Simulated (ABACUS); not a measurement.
# SiC (Moissanite 3C) (F-43m) in ABACUS: single point with PBE

Aim: the single point of SiC (Moissanite 3C) with PBE.

Program: ABACUS 3.10.1. These are calculated values, not measurements. Logs are shortened: lines on timing, memory, paths and dates and some standing lists are left out, and cuts for length are marked.

**Experimental background.**

From “Insight into the structural, elastic and electronic properties of a new orthorhombic 6O-SiC polytype”, 2020, pmc:7200658, for a bulk crystal of SiC: band gap 2.4 eV (indirect).

The results are compared with them further down.

### 1 The crystal as given

The structure is cubic, space group F-43m (No. 216). Conventional cell: a = 4.358 Å, b = 4.358 Å, c = 4.358 Å, α = 90.00°, β = 90.00°, γ = 90.00°. Si (site symmetry -43m) has 4 C at 1.89 Å as nearest neighbours. Around C (site symmetry -43m) lie 4 Si at 1.89 Å.

### 2 Single point, PBE

INPUT reads:

```
INPUT_PARAMETERS
suffix              SiC
calculation         scf
basis_type          lcao
pseudo_dir          ./
orbital_dir         ./
symmetry            1
dft_functional      pbe
ecutwfc             100
pseudo_rcut         10
nspin               1
nbands              8
ks_solver           genelpa
smearing_method     fd
smearing_sigma      0.00367493
scf_thr             1e-07
scf_nmax            100
mixing_type         broyden
mixing_beta         0.7
cal_force           1
cal_stress          1
out_mul             1
out_chg             1
out_pot             2
out_elf             1
```

STRU reads:

```
ATOMIC_SPECIES
Si 28.0850 Si.upf
C 12.0110 C.upf

NUMERICAL_ORBITAL
Si_confined-atom_7au_3s3p2d1f.orb
C_confined-atom_6au_3s3p2d1f.orb

LATTICE_CONSTANT
1.8897261246

LATTICE_VECTORS
0.0000000000 2.1790000000 2.1790000000
2.1790000000 0.0000000000 2.1790000000
2.1790000000 2.1790000000 0.0000000000

ATOMIC_POSITIONS
Direct

Si
0.0
1
0.0000000000 0.0000000000 0.0000000000 1 1 1

C
0.0
1
0.7500000000 0.7500000000 0.7500000000 1 1 1
```

KPT reads:

```
K_POINTS
0
Gamma
10 10 10 0 0 0
```

Potentials or basis: PseudoDojo NC SR 0.4.1 PBE standard, TZDP LCAO (the cutoffs set its grid).

The run is started by

```console
OMP_NUM_THREADS=1 mpirun -np 4 abacus > log
```

running log:

```text
ABACUS v3.10.1

               Atomic-orbital Based Ab-initio Computation at UStc

 ------------------------------------------------------------------------------------

 READING GENERAL INFORMATION
                           global_out_dir = OUT.SiC/
                           global_in_card = INPUT
                               pseudo_dir = ./
[... 8 lines left out ...]

 READING ATOM TYPE 1
                               atom label = Si
                      L=0, number of zeta = 3
                      L=1, number of zeta = 3
                      L=2, number of zeta = 2
                      L=3, number of zeta = 1
             number of atom for this type = 1

 READING ATOM TYPE 2
                               atom label = C
                      L=0, number of zeta = 3
                      L=1, number of zeta = 3
                      L=2, number of zeta = 2
                      L=3, number of zeta = 1
             number of atom for this type = 1

                        TOTAL ATOM NUMBER = 2
DIRECT COORDINATES
    atom                   x                   y                   z     mag                  vx                  vy                  vz
taud_Si1            0.0000000000        0.0000000000        0.0000000000  0.0000        0.0000000000        0.0000000000        0.0000000000
taud_C1            0.7500000000        0.7500000000        0.7500000000  0.0000        0.0000000000        0.0000000000        0.0000000000

                          Volume (Bohr^3) = 139.636
                             Volume (A^3) = 20.6919

 Lattice vectors: (Cartesian coordinate: in unit of a_0)
                   +0              +2.179              +2.179
               +2.179                  +0              +2.179
               +2.179              +2.179                  +0
 Reciprocal vectors: (Cartesian coordinate: in unit of 2 pi/a_0)
            -0.229463           +0.229463           +0.229463
            +0.229463           -0.229463           +0.229463
            +0.229463           +0.229463           -0.229463
 The esolver type has been set to : ksdft_lcao

                PAO radial cut off (Bohr) = 10

 Read in pseudopotential file is Si.upf
                     pseudopotential type = NC
          exchange-correlation functional = PBE
                 nonlocal core correction = 1
                        valence electrons = 4
                                     lmax = 2
                           number of zeta = 2
                     number of projectors = 6
                           L of projector = 0
[... 5 lines left out ...]
                PAO radial cut off (Bohr) = 10

 Read in pseudopotential file is C.upf
                     pseudopotential type = NC
          exchange-correlation functional = PBE
                 nonlocal core correction = 1
                        valence electrons = 4
                                     lmax = 1
                           number of zeta = 2
                     number of projectors = 4
                           L of projector = 0
                           L of projector = 0
                           L of projector = 1
                           L of projector = 1
     initial pseudo atomic orbital number = 8

 SETUP THE ELECTRONS NUMBER
            electron number of element Si = 4
      total electron number of element Si = 4
             electron number of element C = 4
       total electron number of element C = 4
            AUTOSET number of electrons:  = 8
                           occupied bands = 4
                                   NLOCAL = 58
                                   NBANDS = 8
                                   NBANDS = 8
                                   NLOCAL = 58

 SETUP THE PLANE WAVE BASIS
 energy cutoff for charge/potential (unit:Ry) = 400
            fft grid for charge/potential = [ 40, 40, 40 ]
                        fft grid division = [ 5, 5, 5 ]
        big fft grid for charge/potential = [ 8, 8, 8 ]
                                     nbxx = 128
                                     nrxx = 16000

 SETUP PLANE WAVES FOR CHARGE/POTENTIAL
                    number of plane waves = 18883
                         number of sticks = 931

 PARALLEL PW FOR CHARGE/POTENTIAL
     PROC   COLUMNS(POT)             PW
        1            233           4721
        2            232           4721
        3            233           4721
        4            233           4720
 --------------- sum -------------------
        4            931          18883
                            number of |g| = 230
                                  max |g| = 36.0149
                                  min |g| = 0.15796

----------- Double Check Mixing Parameters Begin ------------
mixing_type: broyden
mixing_beta: 0.7
mixing_gg0: 1
mixing_gg0_min: 0.1
mixing_ndim: 8
----------- Double Check Mixing Parameters End ------------

 LATTICE VECTORS: (CARTESIAN COORDINATE: IN UNIT OF A0)
                   +0              +2.179              +2.179
               +2.179                  +0              +2.179
               +2.179              +2.179                  +0
                       right hand lattice = 1
                                   NORM_A = 3.08157
                                   NORM_B = 3.08157
                                   NORM_C = 3.08157
                           ALPHA (DEGREE) = 60
                           BETA  (DEGREE) = 60
                           GAMMA (DEGREE) = 60

 The lattice vectors have been changed (STRU_SIMPLE.cif)

(for optimal symmetric configuration:)
                             BRAVAIS TYPE = 3
                     BRAVAIS LATTICE NAME = 03. Cubic F (face-centered)
                                    ibrav = 3
                                    IBRAV = 3
                                  BRAVAIS = FACE CENTERED CUBIC
                       LATTICE CONSTANT A = 4.358
Original cell was already a primitive cell.
                        ROTATION MATRICES = 48
              PURE POINT GROUP OPERATIONS = 24
                   SPACE GROUP OPERATIONS = 24
                                       C2 = 3
                                       C3 = 8
                                       C4 = 0
                                       C6 = 0
                                       S1 = 6
                                       S3 = 0
                                       S4 = 6
                                       S6 = 0
                              POINT GROUP = T_d
                                       C2 = 3
                                       C3 = 8
                                       C4 = 0
                                       C6 = 0
                                       S1 = 6
                                       S3 = 0
                                       S4 = 6
                                       S6 = 0
               POINT GROUP IN SPACE GROUP = T_d

 SETUP K-POINTS
                                    nspin = 1
                   Input type of k points = Monkhorst-Pack(Gamma)
                                   nkstot = 1000
                       right hand lattice = 1
(for reciprocal lattice: )
                             BRAVAIS TYPE = 2
                     BRAVAIS LATTICE NAME = 02. Cubic I (body-centered)
                                    ibrav = 2
                       right hand lattice = 1
(for k-lattice: )
                             BRAVAIS TYPE = 2
                     BRAVAIS LATTICE NAME = 02. Cubic I (body-centered)
                                    ibrav = 2
                       right hand lattice = 1
                        ROTATION MATRICES = 48
                               nkstot_ibz = 47
K-POINTS REDUCTION ACCORDING TO SYMMETRY
     IBZ    DIRECT_X    DIRECT_Y    DIRECT_Z  WEIGHT  ibz2bz
       1  0.00000000  0.00000000  0.00000000  0.0010       0
       2  0.10000000  0.10000000  0.10000000  0.0080       1
       3  0.20000000  0.20000000  0.20000000  0.0080       2
       4  0.30000000  0.30000000  0.30000000  0.0080       3
       5  0.40000000  0.40000000  0.40000000  0.0080       4
       6  0.50000000  0.50000000  0.50000000  0.0040       5
[... 22 lines left out ...]
      29  0.50000000  0.50000000  0.10000000  0.0240      45
      30 -0.20000000  0.40000000  0.40000000  0.0120      46
[... 17 further k points ...]

                               nkstot now = 47
[... K-POINTS DIRECT COORDINATES: 47 rows ...]

           k-point number in this process = 47
       minimum distributed K point number = 47
[... stars of the k points ...]

[... K-POINTS CARTESIAN COORDINATES: 47 rows ...]

[... K-POINTS DIRECT COORDINATES: 47 rows ...]

 SETUP PLANE WAVES FOR WAVE FUNCTIONS
     energy cutoff for wavefunc (unit:Ry) = 100
              fft grid for wave functions = [ 40, 40, 40 ]
                    number of plane waves = 3215
                         number of sticks = 295

 PARALLEL PW FOR WAVE FUNCTIONS
     PROC   COLUMNS(POT)             PW
        1             73            804
        2             74            804
        3             74            803
        4             74            804
 --------------- sum -------------------
        4            295           3215

 SET NONLOCAL PSEUDOPOTENTIAL PROJECTORS
[... 6 lines left out ...]

 SETUP SEARCHING RADIUS FOR PROGRAM TO SEARCH ADJACENT ATOMS
                  longest orb rcut (Bohr) = 7
   longest nonlocal projector rcut (Bohr) = 1.94
                     search radius (Bohr) = 17.9
              searching radius is (Bohr)) = 17.9
         searching radius unit is (Bohr)) = 1.89
                         PeriodicBoundary = 1
                        Radius(unit:lat0) = 9.46
                                   glayer = [ 5, 5, 5 ]
                             glayer_minus = [ 4, 4, 4 ]

Find the coordinate range of the input atom(unit:lat0).
                                  min_tau = [ -17.4, -17.4, -17.4 ]
                                  max_tau = [ 20.7, 20.7, 20.7 ]
                                BoxNumber = [ 9, 9, 9 ]

 SETUP EXTENDED REAL SPACE GRID FOR GRID INTEGRATION
                          real space grid = [ 40, 40, 40 ]
                 big cell numbers in grid = [ 8, 8, 8 ]
             meshcell numbers in big cell = [ 5, 5, 5 ]
                        extended fft grid = [ 12, 12, 12 ]
                dimension of extened grid = [ 33, 33, 33 ]
                            UnitCellTotal = 125
              Atom number in sub-FFT-grid = 2
    Local orbitals number in sub-FFT-grid = 58
                                ParaV.nnr = 68209
                                 init_chg = atomic

 LCAO ALGORITHM --------------- ION=   1  ELEC=   1--------------------------------

 Density error is 0.276822159946
----------------------------------------------------------
     Energy           Rydberg                 eV
----------------------------------------------------------
 E_KohnSham     -20.4017182000       -277.5796165097
 E_Harris       -19.3367479239       -263.0899525548
 E_Fermi        0.7041866014         9.5809502338
----------------------------------------------------------
[... 78 lines left out ...]
 LCAO ALGORITHM --------------- ION=   1  ELEC=   9--------------------------------

 Density error is 5.97327915624e-08
----------------------------------------------------------
     Energy           Rydberg                 eV
----------------------------------------------------------
 E_KohnSham     -20.5368156211       -279.4177112226
 E_KS(sigma->0) -20.5368156206       -279.4177112158
 E_Harris       -20.5368154895       -279.4177094313
 E_band         2.1150589026         28.7768526814
 E_one_elec     5.6212624804         76.4811996864
 E_Hartree      2.3296006585         31.6958430200
 E_xc           -7.5564569895        -102.8108717485
 E_Ewald        -20.9312217695       -284.7838821670
 E_entropy(-TS) -0.0000000010        -0.0000000135
 E_descf        0.0000000000         0.0000000000
 E_exx          0.0000000000         0.0000000000
 E_Fermi        0.7498896192         10.2027716922
----------------------------------------------------------

 charge density convergence is achieved
 final etot is -279.41771122 eV
 EFERMI = 10.202771692 eV
The vacuum level is 8.0075469907 eV

 STATE ENERGY(eV) AND OCCUPATIONS    NSPIN == 1
 1/47 kpoint (Cartesian) = 0.0000 0.0000 0.0000 (603 pws)
       1       -5.88776     0.00200000
       2        9.49189     0.00200000
       3        9.49189     0.00200000
       4        9.49189     0.00200000
       5        15.7712    8.60198e-52
       6        16.8094    8.25222e-61
       7        16.8094    8.25222e-61
       8        16.8094    8.25222e-61

 2/47 kpoint (Cartesian) = 0.022946 0.022946 0.022946 (592 pws)
       1       -5.69996      0.0160000
       2        8.48563      0.0160000
       3        9.35849      0.0160000
       4        9.35849      0.0160000
       5        16.0156    5.17811e-53
       6        17.0527    5.08933e-62
       7        17.0527    5.08933e-62
       8        17.0846    2.68842e-62
[... 31 lines left out ...]
 6/47 kpoint (Cartesian) = 0.11473 0.11473 0.11473 (589 pws)
       1       -2.34971     0.00800000
       2       0.952047     0.00800000
       3        8.44084     0.00800000
       4        8.44084     0.00800000
       5        14.9358    6.20206e-44
       6        16.7340    1.49263e-59
       7        16.7340    1.49263e-59
       8        19.5719    3.34107e-84

[... levels at 41 further k points ...]

 correction force for each atom along direction 1 is -0.00794581
 correction force for each atom along direction 2 is 0.00381685
 correction force for each atom along direction 3 is 0.00790795
------------------------------------------------------------------------------------------
 TOTAL-FORCE (eV/Angstrom)
------------------------------------------------------------------------------------------
                       Si1         0.0000000000         0.0000000000         0.0000000000
                        C1         0.0000000000         0.0000000000         0.0000000000
------------------------------------------------------------------------------------------

----------------------------------------------------------------
 TOTAL-STRESS (KBAR)
----------------------------------------------------------------
        35.0525555511        -0.0000000000         0.0000000000
         0.0000000000        35.0525555511        -0.0000000000
         0.0000000000         0.0000000000        35.0525555511
----------------------------------------------------------------
 TOTAL-PRESSURE: 35.052556 KBAR

 --------------------------------------------
 !FINAL_ETOT_IS -279.4177112225677888 eV
 --------------------------------------------
```

It took 9.2 s on 4 MPI ranks of AMD EPYC 7B13 (Zen 3), shared host; peak memory 0.52 GiB.

What came out:

* Free energy: -279.4177 eV
* Pressure: 3.5 GPa
* Band gap on the k mesh: 1.38 eV, indirect (least direct gap 4.57 eV)
* Mulliken charges: Si +0.34; C -0.34 e

Caveat: the atomic orbitals were generated for these runs and aren't a published set; Mulliken charges move with the basis; the basis of atomic orbitals isn't converged, which shifts pressures, moduli and gaps.

### 3 Comparison with measurements

Step 2. Against the measured gap of SiC, 2.4 eV (indirect; quoted in “Insight into the structural, elastic and electronic properties of a new orthorhombic 6O-SiC polytype”, 2020, pmc:7200658), the calculated 1.38 eV is off by -1.02 eV. The value is that of PBE in an atomic basis (PseudoDojo NC SR 0.4.1 PBE standard, TZDP LCAO (the cutoffs set its grid)), whose error adds to the functional's, on a finite k mesh, which can miss the band edges, without temperature or zero-point motion. Semilocal functionals fall short of measured gaps as a rule.
